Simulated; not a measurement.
# Sr₂H₆Ru: settings compared

input.yaml:

```yaml
crystal:
  lattice:
    - [0.0, 3.781956, 3.781956]
    - [3.781956, 0.0, 3.781956]
    - [3.781956, 3.781956, 0.0]
  atoms:
    - { symbol: Ru, position: [0.0, 0.0, 0.0] }
    - { symbol: Sr, position: [0.25, 0.25, 0.25] }
    - { symbol: Sr, position: [0.75, 0.75, 0.75] }
    - { symbol: H, position: [0.777, 0.223, 0.223] }
    - { symbol: H, position: [0.223, 0.777, 0.223] }
    - { symbol: H, position: [0.223, 0.777, 0.777] }
    - { symbol: H, position: [0.777, 0.223, 0.777] }
    - { symbol: H, position: [0.223, 0.223, 0.777] }
    - { symbol: H, position: [0.777, 0.777, 0.223] }
  symmetry: { tolerance: 0.0003 }
kpoints:
  mp_grid: { grid: [4, 4, 4], shift: [0, 0, 0] }
magnetization:
  spin_polarized: false
scf:
  occupations: { method: fermi_dirac }
hamiltonian:
  pseudopotentials: { kind: paw }
  xc: pbe
basis:
  ecutwfc: 420
output:
  forces: true
  stress: true
  eigenvalues: true
```

Run with:

```bash
dft run input.yaml --threads 1 --pin off --max-ram 2560MiB --backend cpu --events-out ev --progress --plain --runs-dir out
```

Origin of the cell: a database entry, scaled a little.

The smearing width isn't typed, so it takes its default of 0.1 eV.

Output of this run (shortened):

```
Pseudopotentials: kind: paw
Pseudopotential: Ru, paw, valence charge 16, recommended cutoff 420 eV (normal), Ru.paw
Pseudopotential: Sr, paw, valence charge 10, recommended cutoff 420 eV (normal), Sr.paw
Pseudopotential: H, paw, valence charge 1, recommended cutoff 420 eV (normal), H.paw
Functional definition: PBE
  exchange = pbe_x(kappa = kappa, mu = beta*pi^2/3)
  correlation = pbe_c(beta = beta)
Crystal: 9 atoms, lattice volume = 108.188 Å³
Basis set: ecut = 420 eV, 2085 PW (Γ), exchange–correlation on 72×72×72 points (8 copies of the dense FFT grid, shifted against one another)
Bands: 30, of which v1, the nominal top of the filled ones, is band 21 counted from 1 (20 counted from 0)
Symmetry: 48 space group operations
Space group: Fm-3m (ITA 225), of the structure as read, at distance tolerance 1.4e-3 Å
[… 7 lines left out …]
Initial density: superposition of atomic densities (neutral atoms: chi_scale 0, normalization atom), corrected by the library's trained network
Functional: x = pbe(κ = 0.804, μ = 0.219515), c = pbe(β = 0.066725)
SCF iter   1: F=—  HF=-13067.591090 eV  Δρ=7.67e-4  dr2=6.08e-4  defer=1
SCF iter   2: F=—  HF=-13067.596610 eV  Δρ=1.88e-3  dr2=8.62e-3  defer=1
SCF iter   3: F=—  HF=-13067.595477 eV  Δρ=7.16e-4  dr2=1.22e-3  defer=1
SCF iter   4: F=—  HF=-13067.595444 eV  Δρ=2.63e-4  dr2=1.24e-4
SCF iter   5: F=—  HF=-13067.595447 eV  Δρ=3.32e-5  dr2=1.84e-6
SCF iter   6: F=—  HF=-13067.595432 eV  Δρ=1.60e-5  dr2=7.18e-7
SCF iter   7: F=—  HF=-13067.595432 eV  Δρ=6.87e-6  dr2=1.26e-7
SCF iter   8: F=-13067.595432 eV  HF=-13067.595432 eV  Δρ=3.04e-6  dr2=2.34e-8
SCF 1 converged in 8 iterations: F = -13067.595432 eV  dr2 = 2.34e-8
SCF converged after 8 iterations
Free energy (F): -13067.595432 eV
Harris-Foulkes:  -13067.595432 eV  (|F-HF|=2.13e-8)
Internal energy: -13067.595417 eV  (E = F + TS)
E sigma→0 (E₀):  -13067.595424 eV
Entropy (-TS):   -0.000015 eV (-0.002 meV/atom)
Fermi energy:    8.088364 eV
--- Per-component energies (eV) ---
  E_band       = -462.583701
  E_kinetic    = 1091.330098
  E_local      = -3945.840609  (includes V_loc(G=0)·N_el)
  E_nonlocal   = 754.746885
  E_hartree    = 1290.975042
  E_xc         = -595.090608
  E_vxc        = -638.271355  (∫ρ·V_xc dr)
  E_paw        = -8852.935260  (= ΣΔE_a)
  E_vpaw       = -306.482984  (= ΣTr[D̂ρ^β])
  E_aug_tail   = -0.007303  (compensation charges beyond the density's cutoff)
  E_ewald      = -2810.773661
  E_smearing   = -0.000015  (= −TS)
  Σ components = -13067.595432   (vs F -13067.595432, Δ=0.00e0)
--- Forces (eV/Å), atoms counted from 1 ---
  atom   1  Ru    -0.000000     0.000000     0.000000
  atom   2  Sr    -0.000000     0.000000    -0.000000
  atom   3  Sr     0.000000     0.000000     0.000000
  atom   4  H      0.441076     0.000000    -0.000000
  atom   5  H      0.000000     0.441076     0.000000
  atom   6  H     -0.441076    -0.000000     0.000000
  atom   7  H      0.000000    -0.441076    -0.000000
  atom   8  H     -0.000000     0.000000     0.441076
  atom   9  H     -0.000000     0.000000    -0.441076
  max |Σ_I F_I| component: 5.55e-17 eV/Å
--- Stress (GPa, compression-positive) ---
        3.161854       0.000000       0.000000
       -0.000000       3.161854       0.000000
        0.000000       0.000000       3.161854
  P = ⅓ Tr σ = 3.1619 GPa (31.619 kbar)
```

The same input was run again with these changes:

1. `basis.ecutwfc` 420 → "450 eV"; `scf.initial_density.chi_scale` default → 0.3
2. `hamiltonian.hubbard` default → { sites: [{ species: Ru, l: d, u_eff: 8.0 }], double_counting: fll }
3. `scf.occupations.width` default → 0.15; `accuracy` default → low
4. `scf.max_iter` default → 2

| run | end | SCF iterations | P (GPa) | max force component (eV/Å) | moment (μB) | ΔE(σ→0) (meV/atom) |
| --- | --- | --- | --- | --- | --- | --- |
| base | converged | 8 | 3.16 | 0.441 | – | 0 |
| 1 | converged | 8 | 3.16 | 0.441 | – | -0.69 |
| 2 | converged | 10 | 3.14 | 0.530 | – | – |
| 3 | converged | 7 | 3.16 | 0.441 | – | 0.04 |
| 4 | SCF not converged | 2 | – | – | – | – |

Energies are compared only where functional, datasets, charge and starting cell are the same.

The base run ran for 0.77 s on 1 thread of AMD EPYC 9R45 96-Core Processor (Zen 5) (shared host), peak memory 0.48 GiB, from the program's own first density.
